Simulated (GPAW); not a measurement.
Runs of GPAW 26.7.0 on ScF3. It takes space group Pm-3m (No. 221, cubic). Conventional cell: a = 4.012 Å, b = 4.012 Å, c = 4.012 Å, α = 90.00°, β = 90.00°, γ = 90.00°. Around Sc (site symmetry m-3m) lie 6 F at 2.01 Å. F (site symmetry 4/mmm) has 2 Sc at 2.01 Å as nearest neighbours. 

| task | cell | optimizer | fmax | max steps | target pressure | convergence | gap on the mesh (eV) | pressure (GPa) |
| --- | --- | --- | --- | --- | --- | --- | --- | --- |
| relaxation of cell and atoms | relaxed to 2 GPa | BFGS | 0.02 eV/Å | 60 | 2 GPa | density=1e-05 forces=0.0001 | 6.43 | 2.0 |
| single point | as given | - | - | - | - | - | 6.30 | (b) |
| relaxation of cell and atoms | relaxed | BFGS | 0.02 eV/Å | 60 | - | density=1e-05 forces=0.0001 | 6.33 | 0.0 |
| relaxation of cell and atoms | relaxed to 5 GPa | BFGS | 0.02 eV/Å | 60 | 5 GPa | density=1e-05 forces=0.0001 | (a) | 5.0 |
| relaxation of cell and atoms | relaxed to 20 GPa | BFGS | 0.02 eV/Å | 60 | 20 GPa | density=1e-05 forces=0.0001 | 7.04 | 20.0 |

Alike in all rows: level PBEsol; potentials or basis PAW data sets generated in the run's folder for this functional, pw; no spin polarisation; k mesh 7 × 7 × 7; cutoff (eV) 800; smearing fermi-dirac 0.05 eV.

Task: Fill in the values left out.

Result: (a) 6.55; (b) -0.5.

Caveats: an odd mesh through Γ misses points on the zone boundary, where band edges often lie; the real-space grid changes only in steps as the cell moves (some runs).

Wall time of the runs with 4 atoms in the input: PBEsol single point, 35 s on one thread of Arm Neoverse V2; PBEsol cell relaxation (4 runs), 96 s to 2.4 min each on one thread of Arm Neoverse V1. This isn't a like-for-like benchmark. The hosts were shared, so the times are rough.
